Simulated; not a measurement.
# Ti2AlN: convergence and cost, part 2 of 2

The task, for Ti2AlN: test the occupation rule and width.

DFT PBE, scalar-relativistic, plane waves, PAW. Earlier steps stand in the parts before.

### 12 Occupation rule and width set to cold 0.02 eV

input.yaml reads:

```yaml
crystal:
  lattice:
    - [2.9800311064, 0.0, 0.0]
    - [-1.4900155532, 2.5807826422, 0.0]
    - [0.0, 0.0, 13.62440329]
  atoms:
    - { symbol: Ti, position: [0.3333333333, 0.6666666667, 0.08584332] }
    - { symbol: Ti, position: [0.6666666667, 0.3333333333, 0.58584332] }
    - { symbol: Ti, position: [0.6666666667, 0.3333333333, 0.91415668] }
    - { symbol: Ti, position: [0.3333333333, 0.6666666667, 0.41415668] }
    - { symbol: Al, position: [0.3333333333, 0.6666666667, 0.75] }
    - { symbol: Al, position: [0.6666666667, 0.3333333333, 0.25] }
    - { symbol: "N", position: [0.0, 0.0, 0.0] }
    - { symbol: "N", position: [0.0, 0.0, 0.5] }
basis:
  ecutwfc: 420
kpoints:
  mp_grid: { grid: [12, 12, 4] }
hamiltonian:
  xc: pbe
scf:
  occupations: { method: cold, width: 0.02 }
output:
  forces: true
  stress: true
  eigenvalues: true
```

The run is started by

```sh
$ dft run input.yaml --threads 2 --pin off --max-ram 5120MiB --backend cpu --events-out ev --progress --plain --runs-dir out
```

Standard output, cut to the lines that bear on the results:

```text
Warning: RAYON_NUM_THREADS=2 ignored (pool sized by the plan → 2); use --threads N
[...]
Pseudopotentials: kind: paw
Pseudopotential: Ti, paw, valence charge 12, recommended cutoff 420 eV (normal), Ti.paw
Pseudopotential: Al, paw, valence charge 3, recommended cutoff 420 eV (normal), Al.paw
Pseudopotential: N, paw, valence charge 5, recommended cutoff 420 eV (normal), N.paw
Functional definition: PBE
[...]
Crystal: 8 atoms, lattice volume = 104.783 Å³
Basis set: ecut = 420 eV, 1989 PW (Γ), exchange–correlation on 40×40×192 points (8 copies of the dense FFT grid, shifted against one another)
Bands: 40, of which v1, the nominal top of the filled ones, is band 32 counted from 1 (31 counted from 0)
Symmetry: 24 space group operations
Space group: P63/mmc (ITA 194), of the structure as read, at distance tolerance 4.7e-5 Å
k-points: 57 of 576
[...]
Free energy (F): -11851.068505 eV
[...]
E sigma→0 (E₀):  -11851.068590 eV
Entropy (-TS):   0.000253 eV (0.032 meV/atom)
Fermi energy:    12.830486 eV
[...]
--- Forces (eV/Å), atoms counted from 1 ---
  atom   1  Ti    -0.00000000     0.00000000    -0.11758706
  atom   2  Ti    -0.00000000    -0.00000000    -0.11758706
  atom   3  Ti    -0.00000000    -0.00000000     0.11758706
  atom   4  Ti     0.00000000     0.00000000     0.11758706
  atom   5  Al     0.00000000     0.00000000     0.00000000
  atom   6  Al    -0.00000000    -0.00000000     0.00000000
  atom   7  N     -0.00000000    -0.00000000     0.00000000
  atom   8  N     -0.00000000    -0.00000000     0.00000000
[...]
--- Stress (GPa, compression-positive) ---
        1.621012       0.000000       0.000000
        0.000000       1.621012       0.000000
        0.000000       0.000000       0.980602
  P = ⅓ Tr σ = 1.4075 GPa (14.075 kbar)
--- Band table (eV; the first three rows and the last of 57) ---
[...]
```

It took 17 s on 2 threads of Intel Xeon at 2.50GHz (Skylake/Cascade Lake), shared host; peak memory 0.51 GiB.

This run gives -1481.3836 eV/atom at zero smearing, pressure 1.41 GPa, largest force 0.118 eV/Å and no gap on the mesh.

### 13 Occupation rule and width: cold 0.05 eV

input.yaml, as its differences from that of step 12:

```diff
@@ -21,3 +21,3 @@
 scf:
-  occupations: { method: cold, width: 0.02 }
+  occupations: { method: cold, width: 0.05 }
 output:
```

The run is started by

```sh
$ dft run input.yaml --threads 2 --pin off --max-ram 5120MiB --backend cpu --events-out ev --progress --plain --runs-dir out
```

Standard output, cut to the lines that bear on the results:

```text
Warning: RAYON_NUM_THREADS=2 ignored (pool sized by the plan → 2); use --threads N
[...]
[... 5 set-up lines as earlier in the session ...]
[...]
Crystal: 8 atoms, lattice volume = 104.783 Å³
Basis set: ecut = 420 eV, 1989 PW (Γ), exchange–correlation on 40×40×192 points (8 copies of the dense FFT grid, shifted against one another)
Bands: 40, of which v1, the nominal top of the filled ones, is band 32 counted from 1 (31 counted from 0)
[... 2 set-up lines as earlier in the session ...]
k-points: 57 of 576
[...]
Free energy (F): -11851.068003 eV
[...]
E sigma→0 (E₀):  -11851.068479 eV
Entropy (-TS):   0.001428 eV (0.179 meV/atom)
Fermi energy:    12.828512 eV
[...]
--- Forces (eV/Å), atoms counted from 1 ---
  atom   1  Ti     0.00000000     0.00000000    -0.12732377
  atom   2  Ti    -0.00000000    -0.00000000    -0.12732377
  atom   3  Ti    -0.00000000    -0.00000000     0.12732377
  atom   4  Ti    -0.00000000     0.00000000     0.12732377
  atom   5  Al     0.00000000     0.00000000     0.00000000
  atom   6  Al    -0.00000000    -0.00000000     0.00000000
  atom   7  N     -0.00000000    -0.00000000     0.00000000
  atom   8  N     -0.00000000    -0.00000000     0.00000000
[...]
--- Stress (GPa, compression-positive) ---
        1.650001      -0.000000       0.000000
        0.000000       1.650001      -0.000000
        0.000000      -0.000000       0.905962
  P = ⅓ Tr σ = 1.4020 GPa (14.020 kbar)
--- Band table (eV; the first three rows and the last of 57) ---
[...]
```

Run time: 16 s. Hardware: 2 threads of Intel Xeon at 2.50GHz (Skylake/Cascade Lake), shared host; peak memory 0.51 GiB.

Result: -1481.3836 eV/atom at zero smearing, pressure 1.40 GPa, largest force 0.127 eV/Å and no gap on the mesh.

### 14 Occupation rule and width: tetrahedron

input.yaml, as its differences from that of step 13:

```diff
@@ -21,3 +21,3 @@
 scf:
-  occupations: { method: cold, width: 0.05 }
+  occupations: { method: tetrahedron }
 output:
```

The run is started by

```sh
$ dft run input.yaml --threads 2 --pin off --max-ram 5120MiB --backend cpu --events-out ev --progress --plain --runs-dir out
```

Standard output, cut to the lines that bear on the results:

```text
Warning: output.forces, output.stress, relax.cell or npt_langevin: where a Kohn–Sham band that disperses or a degenerate level is filled in part under the method tetrahedron, the forces or the stress that this run publishes need not agree with its energy (scf.occupations.method in the [...]
Warning: RAYON_NUM_THREADS=2 ignored (pool sized by the plan → 2); use --threads N
[...]
[... 5 set-up lines as earlier in the session ...]
[...]
Crystal: 8 atoms, lattice volume = 104.783 Å³
Basis set: ecut = 420 eV, 1989 PW (Γ), exchange–correlation on 40×40×192 points (8 copies of the dense FFT grid, shifted against one another)
Bands: 40, of which v1, the nominal top of the filled ones, is band 32 counted from 1 (31 counted from 0)
[... 1 set-up line as earlier in the session ...]
[...]
SCF converged after 7 iterations
Stability not checked: this state was not tested for a lower state beside it, because cold or Methfessel-Paxton smearing, or corrected tetrahedra, fill the levels in a way that the test cannot read (fill_not_monotonic; see scf.lower_state_search)
Free energy (F): -11851.064947 eV
[...]
E sigma→0 (E₀):  -11851.064947 eV
Entropy (-TS):   -0.000465 eV (-0.058 meV/atom)
Fermi energy:    12.846784 eV
[...]
--- Forces (eV/Å), atoms counted from 1 ---
  atom   1  Ti     0.00000000     0.00000000    -0.08997583
  atom   2  Ti    -0.00000000    -0.00000000    -0.08997583
  atom   3  Ti    -0.00000000    -0.00000000     0.08997583
  atom   4  Ti     0.00000000     0.00000000     0.08997583
  atom   5  Al    -0.00000000     0.00000000     0.00000000
  atom   6  Al    -0.00000000    -0.00000000     0.00000000
  atom   7  N     -0.00000000    -0.00000000     0.00000000
  atom   8  N     -0.00000000     0.00000000     0.00000000
[...]
--- Stress (GPa, compression-positive) ---
        1.597059       0.000000       0.000000
        0.000000       1.597059       0.000000
        0.000000       0.000000       1.048477
  P = ⅓ Tr σ = 1.4142 GPa (14.142 kbar)
--- Band table (eV; the first three rows and the last of 57) ---
[...]
```

Wall time 15 s (2 threads of Intel Xeon at 2.50GHz (Skylake/Cascade Lake), shared host); peak memory 0.51 GiB.

Read-out: -1481.3831 eV/atom at zero smearing, pressure 1.41 GPa, largest force 0.090 eV/Å and no gap on the mesh. The log warns that forces and stress under tetrahedra may miss the energy's slope.

### 15 The sweep of the occupation rule and width side by side

Energies are per atom, extrapolated to zero smearing, and count from the base run (12×12×4 mesh through Γ, Gaussian smearing of 0.1 eV). Pressure is positive in compression.

```
      rule, width (eV)  ΔE (meV/atom)  ΔF, free energy (meV/atom)  pressure (GPa)  largest change of a force component (eV/Å)  SCF cycles  CPU time
          Gaussian 0.1           0.00                        0.00            1.42                                       0.000           7      33 s
         Gaussian 0.01          -0.12                        0.87            1.41                                       0.010           7      30 s
          Gaussian 0.3           0.28                       -8.87            1.54                                       0.011           7      28 s
          Gaussian 0.5           0.15                       -26.8            1.78                                       0.000           7      30 s
      Fermi–Dirac 0.01          -0.12                        0.83            1.41                                       0.007           7      29 s
Methfessel–Paxton 0.02          -0.13                        0.87            1.41                                       0.012           7      30 s
Methfessel–Paxton 0.05          -0.11                        0.90            1.41                                       0.005           7      29 s
 Methfessel–Paxton 0.1          -0.06                        1.00            1.40                                       0.004           7      28 s
 Methfessel–Paxton 0.3           0.33                        1.28            1.41                                       0.012           7      27 s
             cold 0.01          -0.12                        0.87            1.41                                       0.011           7      29 s
             cold 0.02          -0.13                        0.88            1.41                                       0.015           7      29 s
             cold 0.05          -0.12                        0.94            1.40                                       0.005           7      29 s
           tetrahedron           0.33                        1.32            1.41                                       0.042           7      28 s
```

CPU times come from a shared host, so they are rough.

### 16 Outcome

The summary covers parts 1 to 2.

```
                                       quantity                         value
largest energy shift, occupation rule and width  0.33 meV/atom at tetrahedron
```

The free energy moves by up to 26.8 meV/atom (Gaussian 0.5), the energy extrapolated to zero width by up to 0.33. For the widths that shift F most, the extrapolation takes out most of the shift. In a metal, forces and stress under tetrahedra need not match the slope of their energy.
